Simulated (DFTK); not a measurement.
A run of DFTK 0.8.2 is set up as follows.

Contents of run.jl:

```julia
using DFTK
using PseudoPotentialData
using Unitful, UnitfulAtomic
using LinearAlgebra, Printf
include("save.jl")
disable_threading()

# lattice vectors are the columns
lattice = austrip(1u"Å") * [          4.22            0.0            0.0;
                      0.0           4.22            0.0;
                      0.0            0.0           4.22]
symbols   = [:Nb, :Nb, :Nb, :Si]
positions = [[0.5, 0.5, 0.0],
             [0.5, 0.0, 0.5],
             [0.0, 0.5, 0.5],
             [0.0, 0.0, 0.0]]
pseudopotentials = PseudoFamily("dojo.nc.sr.pbesol.v0_4_1.standard.upf")
elements = Dict(s => ElementPsp(s, pseudopotentials) for s in unique(symbols))
atoms    = [elements[s] for s in symbols]

build_model(lattice, positions; symmetries=true) =
    model_DFT(lattice, atoms, positions;
              functionals=PBEsol(),
              temperature=austrip(0.05u"eV"),
              smearing=Smearing.FermiDirac(),
              symmetries)
Ecut  = 41.0  # hartree
kgrid = [6, 6, 6]
tol   = 1e-6
to_GPa = ustrip(uconvert(u"GPa", 1u"hartree/bohr^3"))

model = build_model(lattice, positions)
basis = PlaneWaveBasis(model; Ecut, kgrid)
display(basis)
scfres = self_consistent_field(basis;
                               tol,
                               nbandsalg=AdaptiveBands(model; n_bands_converge=27))
display(scfres.energies)
@printf "Fermi level: %.6f eV\n" ustrip(auconvert(u"eV", something(scfres.εF, NaN)))
forces = compute_forces_cart(scfres)
println("Forces (eV/Å)")
for (s, f) in zip(symbols, forces)
    @printf "%-3s %12.6f %12.6f %12.6f\n" s ustrip.(auconvert.(u"eV/Å", f))...
end
stress = compute_stresses_cart(scfres)
println("Stress (GPa)")
display(round.(stress * to_GPa; digits=4))
println("Levels at the first k-point (eV): ", round.(ustrip.(auconvert.(u"eV", scfres.eigenvalues[1][1:scfres.n_bands_converge])); digits=4))
save_scf!(scfres; forces, stress)
```

Potentials or basis: dojo.nc.sr.pbesol.v0_4_1.standard.upf (PBEsol).

Run with:

```console
$ julia --threads=1 run.jl  # save.jl only writes the numbers to a file and isn't shown; printed stress counts tension as positive; times include loading and compiling
```

Q: What does it give for the band gap on the k mesh?

A: None (metal or under the smearing width).

Q: Predict the pressure.

A: -19.9 GPa.

Caveat: so large a pressure means that the cell lies far from this level's equilibrium, or that cutoff or potentials fall short.

Timing: the PBEsol single point behind this (4 atoms in its input) needed 2 min on one thread of Intel Xeon 6975P-C (Granite Rapids). The host was shared with other jobs.
